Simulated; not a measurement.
A plane-wave DFT run (scalar-relativistic PAW potentials unless the input names others): input and command.

```yaml
crystal:
  lattice:
    - [5.3418089433, 0.0, 0.0]
    - [-0.600587812, 7.8414068334, 0.0]
    - [2.0703166597, 3.8327595908, 3.9197169752]
  atoms:
    - { symbol: Mo, position: [0.9410749105, 0.882149821, 0.367850179] }
    - { symbol: Mo, position: [0.0589250895, 0.117850179, 0.632149821] }
    - { symbol: P, position: [0.626930548, 0.8111510734, 0.8715825541] }
    - { symbol: P, position: [0.1842205254, 0.8111510734, 1.006115299] }
    - { symbol: P, position: [0.373069452, 0.1888489266, 0.1284174459] }
    - { symbol: P, position: [0.8157794746, 0.1888489266, -0.006115299] }
    - { symbol: P, position: [0.5007523612, 0.5560988728, 0.6333073431] }
    - { symbol: P, position: [0.0553465116, 0.5560988728, 0.7544949112] }
    - { symbol: P, position: [0.4992476388, 0.4439011272, 0.3666926569] }
    - { symbol: P, position: [0.9446534884, 0.4439011272, 0.2455050888] }
kpoints:
  mp_grid: { grid: [7, 5, 9] }
hamiltonian:
  xc: pbe
scf:
  occupations: { method: gaussian, width: 0.1 }
output:
  forces: true
  eigenvalues: true
  stress: true
accuracy: high
```

```bash
dft run input.yaml --threads 4 --pin off --max-ram 10240MiB --backend cpu --events-out ev --progress --plain --runs-dir out
```

Abridged log:
```
Warning: crystal.symmetry: narrowed to the stabiliser of the k-point mesh — unitary ops 4 → 2; excluded 2 operations that carry a point of the 7×5×9 mesh (shift [0, 0, 0]) off the mesh (the run samples exactly the mesh kpoints.mp_grid names, as under crystal.symmetry.detect: false, and its converged state has the mesh's symmetry, not the crystal's; ε∞, the Born charges and the force constants of a linear response (`dielectric:` by the response, `phonons.method: dfpt`) are averaged over those of the crystal's operations that the state keeps within a tolerance, where `mesh_tensors`, `unaveraged_ ...
Basis set: ecut = 420 eV, 3225 PW (Γ), exchange–correlation on 90×128×90 points (8 copies of the dense FFT grid, shifted against one another)
Bands: 44, of which v1, the nominal top of the filled ones, is band 34 counted from 1 (33 counted from 0)
Symmetry: 2 space group operations
k-points: 158 of 315
SCF iter   1: F=—  HF=-15961.107981 eV  |F-HF|=—  |Δ(HF+E_count)|=         —  Δρ=7.34e-3  dr2=1.19e-1  ethr=1.77e-3  ⟨swp⟩=8.2  Hψ=35045  notcnv=0
SCF iter   2: F=—  HF=-15961.098802 eV  |F-HF|=—  |Δ(HF+E_count)|=   9.18e-3  Δρ=3.44e-3  dr2=2.06e-2  ethr=1.75e-4  ⟨swp⟩=1.2  Hψ=8282  notcnv=0  defer=22
SCF iter   3: F=—  HF=-15961.097590 eV  |F-HF|=—  |Δ(HF+E_count)|=   1.21e-3  Δρ=7.15e-4  dr2=1.06e-3  ethr=3.03e-5  ⟨swp⟩=2.2  Hψ=8697  notcnv=0  defer=22
SCF iter   4: F=—  HF=-15961.097665 eV  |F-HF|=—  |Δ(HF+E_count)|=   7.42e-5  Δρ=1.55e-4  dr2=8.31e-5  ethr=1.56e-6  ⟨swp⟩=2.3  Hψ=9985  notcnv=0  defer=22
SCF iter   5: F=—  HF=-15961.097836 eV  |F-HF|=—  |Δ(HF+E_count)|=   1.72e-4  Δρ=5.55e-5  dr2=1.45e-5  ethr=1.22e-7  ⟨swp⟩=2.5  Hψ=10346  notcnv=0  defer=22
SCF iter   6: F=—  HF=-15961.097837 eV  |F-HF|=—  |Δ(HF+E_count)|=   7.36e-7  Δρ=1.64e-5  dr2=8.05e-7  ethr=2.13e-8  ⟨swp⟩=2.0  Hψ=9444  notcnv=0  defer=22
SCF iter   7: F=-15961.097837 eV  HF=-15961.097837 eV  |F-HF|=9.30e-9  |Δ(HF+E_count)|=   1.55e-7  Δρ=3.73e-6  dr2=3.39e-8  ethr=1.47e-10  ⟨swp⟩=12.5  Hψ=36576  notcnv=0
SCF iter   8: F=—  HF=-15961.097837 eV  |F-HF|=—  |Δ(HF+E_count)|=   1.50e-8  Δρ=9.80e-7  dr2=1.91e-9  ethr=4.99e-11  ⟨swp⟩=2.0  Hψ=9551  notcnv=0
SCF iter   9: F=-15961.097837 eV  HF=-15961.097837 eV  |F-HF|=2.36e-11  |Δ(HF+E_count)|=   1.48e-9  Δρ=2.01e-7  dr2=9.92e-11  ethr=1.00e-12  ⟨swp⟩=3.8  Hψ=28737  notcnv=0
SCF 1 converged in 9 iterations: F = -15961.097837 eV  dr2 = 9.92e-11
SCF converged after 9 iterations
Free energy (F): -15961.097837 eV
Harris-Foulkes:  -15961.097837 eV  (|F-HF|=2.36e-11)
Internal energy: -15961.093601 eV  (E = F + TS)
E sigma→0 (E₀):  -15961.095719 eV
Entropy (-TS):   -0.004236 eV (-0.424 meV/atom)
Fermi energy:    11.672988 eV
--- Forces (eV/Å), atoms counted from 1 ---
  atom   1  Mo     0.00068462     0.00233651    -0.00082981
  atom   2  Mo    -0.00068462    -0.00233651     0.00082981
  atom   3  P      0.00495087     0.00257170    -0.00034963
  atom   4  P     -0.00525104     0.00043580    -0.00323322
  atom   5  P     -0.00495087    -0.00257170     0.00034963
  atom   6  P      0.00525104    -0.00043580     0.00323322
  atom   7  P      0.00049252    -0.00270371     0.00411111
  atom   8  P     -0.00093835    -0.00350840     0.00260327
  atom   9  P     -0.00049252     0.00270371    -0.00411111
  atom  10  P      0.00093835     0.00350840    -0.00260327
--- Stress (GPa, compression-positive) ---
       -0.002467       0.004924       0.001228
        0.004924      -0.025324      -0.005751
        0.001228      -0.005751      -0.029952
  P = ⅓ Tr σ = -0.0192 GPa (-0.192 kbar)
```

Apart from outputs and empty bands, the input differs from a reference run on usual settings in accuracy: not typed → "high"; basis.ecutwfc: 420 → not typed. The reference, at the same geometry, gave pressure -0.02 GPa, largest force 0.006 eV/Å, no gap on the mesh. This run converged in 9 SCF iterations (reference: 7) with an energy at zero smearing within 0.01 meV/atom of the reference's, pressure -0.02 GPa, largest force 0.006 eV/Å, no gap on the mesh.

Time: 14 s on 4 threads of Intel(R) Xeon(R) Platinum 8375C CPU @ 2.90GHz (Ice Lake), with other jobs on the host, peak memory 1.2 GiB.